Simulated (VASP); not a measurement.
## CaIn2: equation of state with PBE

CaIn2:

```
In Ca
1.0
     4.90335    0.00000    0.00000
    -2.45168    4.24643    0.00000
     0.00000    0.00000    7.81143
In Ca
4 2
Direct
  0.66667 0.33333 0.04949
  0.33333 0.66667 0.54949
  0.66667 0.33333 0.45051
  0.33333 0.66667 0.95051
  0.00000 0.00000 0.25000
  0.00000 0.00000 0.75000
```

The cell comes from a database or a generator and needn't be the stable form of this composition.

```yaml
Program: VASP 6.6.1
Task: equation of state
Functional: PBE
Potentials_or_basis: VASP PAW PBE potentials, release 64 (In_d, Ca_sv)
Cutoff: 520 eV
k_mesh: 6 × 6 × 4
Occupations: fermi-dirac, width 0.05 eV
Spin: no spin polarisation
```

| Item | Value |
| --- | --- |
| Equilibrium volume | 27.81 Å³/atom |
| Bulk modulus at fixed shape and positions | 40 GPa |
| Pressure derivative of the bulk modulus | 5.0 |

Energy against volume, from the lowest point:
```
volume (Å³/atom)  energy (meV/atom)
          25.481              28.70
          26.024              16.17
          26.566               7.47
          27.108               2.20
          27.650               0.00
          28.192               0.49
          28.734               3.41
```

All runs of the series together: 13 min on 1 thread of Intel(R) Xeon(R) Platinum 8488C (Sapphire Rapids) (shared host).

Caveat: the cell was scaled at fixed shape and fractional positions, which overstates the stiffness of a crystal with free parameters, most of all of layers and chains.
